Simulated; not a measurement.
Input of a run:

File input.yaml:

```yaml
crystal:
  lattice:
    - [10.79, 0.0, 0.0]
    - [0.0, 3.82, 0.0]
    - [0.0, 0.0, 4.38]
  atoms:
    - { symbol: Se, position: [0.148, 0.25, 0.503] }
    - { symbol: Se, position: [0.648, 0.25, 0.997] }
    - { symbol: Se, position: [0.352, 0.75, 0.003] }
    - { symbol: Se, position: [0.852, 0.75, 0.497] }
    - { symbol: Ge, position: [0.879, 0.25, 0.106] }
    - { symbol: Ge, position: [0.379, 0.25, 0.394] }
    - { symbol: Ge, position: [0.621, 0.75, 0.606] }
    - { symbol: Ge, position: [0.121, 0.75, 0.894] }
hamiltonian:
  xc: rpbe
  pseudopotentials: { kind: paw }
kpoints:
  mp_grid: { grid: [3, 7, 6] }
scf:
  occupations: { method: fermi_dirac, width: 0.05 }
output:
  forces: true
  stress: true
relax:
  f_tol: 0.01
  max_steps: 40
  cell: { stress_tol: 0.05 }
```

Potentials or basis: built-in PAW.

Run with:

```bash
$ dft run input.yaml --threads 4 --pin off --max-ram 11264MiB --backend cpu --events-out ev --progress --plain --runs-dir out
```

Task: Estimate the space group after relaxing (to 0.05 Å).

Result: Pnma (No. 62).

Task: Predict the band gap on the k mesh.

Result: 1.62 eV.

Task: What does it give for the relaxed volume?

Result: 36.55 Å³/atom.

Task: What does it give for the relaxed cell?

Result: a = 15.429 Å, b = 3.853 Å, c = 4.918 Å, α = 90.00°, β = 90.00°, γ = 90.00°.

Forces on the atoms (eV/Å):
```
Se   0.006  0.000  0.001
Se   0.006  0.000 -0.001
Se  -0.006  0.000  0.001
Se  -0.006  0.000 -0.001
Ge  -0.006  0.000  0.002
Ge  -0.006  0.000 -0.002
Ge   0.006  0.000  0.002
Ge   0.006  0.000 -0.002
```

Caveat: the volume moved by over 15 %; odd divisions of the mesh miss points on the zone boundary, where band edges often lie, so the gap on the mesh can be too wide; the plane-wave basis is chosen anew once the cell has moved, so the energies of steps on either side of that aren't comparable; this functional lacks dispersion, which binds the layers, so the pressure and a relaxed spacing across them are unreliable, and here the layers came unbound; the volume moved by +62 % from the deposited cell, more than functionals usually miss; the PAW data sets come from PBE, with cores solved anew for the run's functional, which leaves a small shift of forces and pressure. Zero-point motion and thermal expansion aren't in these numbers.

Run time: the RPBE cell relaxation behind this (8 atoms in its input) needed 5.6 min of wall time on 4 threads of Intel Xeon at 2.7 GHz, with a peak memory of 1.1 GiB. The host was shared, and the program was a development build.
